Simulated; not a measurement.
What a change of settings does: ScAg

First run: DFT, PBE, all-electron PAW with datasets made for the crystal, scalar-relativistic.

Command: `dft run input.yaml --threads 1 --pin off --max-ram 2048MiB --backend cpu --events-out ev --progress --plain --runs-dir out` It took 8.6 s on 1 thread of Arm Neoverse V2 (shared host), peak memory 0.52 GiB.

```yaml
crystal:
  lattice:
    - [2.5206898961, 0.0, 0.0]
    - [0.0, 2.5206898961, 0.0]
    - [0.0, 0.0, 2.5206898961]
  atoms:
    - { symbol: Sc, position: [0.5, 0.5, 0.5] }
    - { symbol: Ag, position: [0.0, 0.0, 0.0] }
kpoints:
  mp_grid: { grid: [11, 11, 11] }
scf:
  occupations: { method: fermi_dirac, width: 0.05 }
hamiltonian:
  xc: pbe
  pseudopotentials: { kind: all_electron, datasets: crystal }
output:
  forces: true
  stress: true
  eigenvalues: true
  efg: { contact_densities: true }
```

The base volume is that of a database entry, so it needn't be at zero pressure; the structure needn't be the stable phase, at rest or compressed.

This run: volume at 0.4 of the series' base cell.

It converges in 9 SCF iterations at a pressure of 516.4 GPa.

The input is then changed:

```diff
   occupations: { method: fermi_dirac, width: 0.05 }
+  mixing: { algorithm: broyden, beta: 0.05 }
 hamiltonian:
```

**Question.** Predict the outcome of the changed run.

**Answer.** It converges in 16 SCF iterations at a pressure of 516.4 GPa, free energy 0.0 meV/atom against the first run's. Results part of its log:
```
SCF 1 converged in 16 iterations: F = -165434.283651 eV  dr2 = 1.36e-9
  Residual-converged pass: ⟨swp⟩=3.0  Hψ=2248  notcnv=0  max |occ|·‖R‖ = 5.2e-6 eV (tolerance 5.3e-6 eV)  dr2=1.35e-9  dr2_onsite=1.18e-8  max |Δocc| = 1.3e-10
  greatest PAW one-centre occupation: 0.998 electrons in one spin orbital (limit 2), on the Ag atom at site 1 (counted from 0), in its partial waves of l = 0
SCF converged after 16 iterations
Stability not checked: this state was not tested for a lower state beside it, because the mixer in use, unlike msr1, does not test its closes by its own steps (another_mixer; see scf.mixing.algorithm and scf.lower_state_search)
Free energy (F): -165434.283651 eV
Harris-Foulkes:  -165434.283651 eV  (|F-HF|=3.46e-9)
Internal energy: -165434.273816 eV  (E = F + TS)
E sigma→0 (E₀):  -165434.278733 eV
Entropy (-TS):   -0.009835 eV (-4.918 meV/atom)
Past the cutoff: the bands carry plane waves up to 1.75 times it, of which those up to 1.5 times it add -0.002129 eV an atom, each by itself; the spheres take 0.002109 eV an atom off the energy for waves past 1.75 times it
By the cutoff:   a pressure is off by up to 0.055 GPa (1.2 times the spheres' own share and the shells' term, over an atom's volume, and 0.004 GPa: a bound that held against runs at twice the plane waves)
Past the cutoffs: a stress includes 0.0799 GPa for waves and charges beyond them, in addition to the slope of what the spheres take
In the spheres:  the bands' charges fall short by 6.1e-7 e at most (sound up to 1e-3)
Fermi energy:    40.226338 eV
--- Per-component energies (eV) ---
  E_band       = 265.690188
[... lines left out ...]
  atom   2  Ag     0.00000000     0.00000000    -0.00000000
  max |Σ_I F_I| component: 2.88e-29 eV/Å
--- Stress (GPa, compression-positive) ---
      516.419461       0.000000       0.000000
       -0.000000     516.419461       0.000000
       -0.000000      -0.000000     516.419461
  P = ⅓ Tr σ = 516.4195 GPa (5164.195 kbar)
--- PAW observables at the nuclei: V_zz in 10²¹ V/m², potentials from the cell's mean, atoms counted from 1 ---
  atom   1  Sc V_zz =    +0.000000   η = 0.0000   by run symmetry: forbidden
            electrostatic potential = -2401.681362 V   contact ρ = 48612.956394 e/Å³
  atom   2  Ag V_zz =    +0.000000   η = 0.0000   by run symmetry: forbidden
            electrostatic potential = -7500.954706 V   contact ρ = 948592.248305 e/Å³
--- Band table (eV; the first three rows and the last of 56) ---
  k-point 0: bands = ["-56.9596", "-20.3930", "-20.3930", "-20.3930", "-9.1739", "13.1613", "13.1613", "13.1613", "25.8351", "25.8351", "30.5311", "31.0507", "31.0507", "31.0507", "40.7711", "40.7711", "46.7139", "46.7139", "46.7139"]
  k-point 1: bands = ["-56.9560", "-20.4391", "-20.3889", "-20.3889", "-9.1172", "12.8823", "13.1485", "13.1485", "25.9332", "26.1717", "30.8838", "31.0457", "31.0457", "31.0998", "40.4277", "40.9407", "45.9409", "45.9409", "46.5408"]
  k-point 2: bands = ["-56.9463", "-20.5612", "-20.3781", "-20.3781", "-8.9638", "12.1814", "13.1139", "13.1139", "26.2115", "27.0927", "31.0441", "31.0441", "31.2348", "31.8241", "39.5353", "41.3879", "44.3696", "44.3696", "46.0838"]
  k-point 55: bands = ["-56.8305", "-20.7252", "-20.7230", "-20.7230", "-7.9166", "10.7216", "10.7216", "10.7776", "30.5103", "30.8031", "30.8031", "33.0452", "33.0452", "35.8714", "36.3198", "36.3198", "47.5619", "47.5619", "52.5160"]
```
